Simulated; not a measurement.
**Kick test of a cell of Ti3AlC**

It was relaxed at this level from a Materials Project cell.

Computed with DFT PBE, scalar-relativistic, plane waves, PAW. Settings: cutoff 420 eV, Γ-centred mesh 10×10×10 on the computed 5-atom cell, Gaussian smearing of 0.10 eV; no spin polarisation.

The cell below (5 atoms, space group Pm-3m (No. 221)) is relaxed within its symmetry.

```
Ti Al C
1.0
     4.17883    0.00000    0.00000
     0.00000    4.17883    0.00000
     0.00000    0.00000    4.17883
Ti Al C
3 1 1
Direct
  0.50000 0.50000 0.00000
  0.50000 0.00000 0.50000
  0.00000 0.50000 0.50000
  0.00000 0.00000 0.00000
  0.50000 0.50000 0.50000
```

For the test a repeat of it with 10 atoms (edges 4.18, 4.18, 8.36 Å) was strained at random (σ = 1.5 % a component), the atoms were moved at random (σ = 0.05 Å), and all was relaxed again on a coarse 6×6×4 mesh (in the run’s order of axes) with 0.20 eV smearing, with no symmetry imposed.

Problem. Does it come back?

Solution. It returns, within 1 meV/atom of the unmoved cell on that mesh and with the same symmetry when read at 0.1 Å. No instability shows in this cell; modes of other wave vectors, which need another repeat, aren't tested.

Wall time of the runs, where recorded: PBE single point (10 atoms), 17 s; PBE cell relaxation (2 runs, 5 to 10 atoms), 27 s to 5.3 min each. They ran on one thread of Arm Neoverse V2. The times give a sense of scale, and aren't a controlled comparison. The hosts were shared with other jobs. The program was a development build.
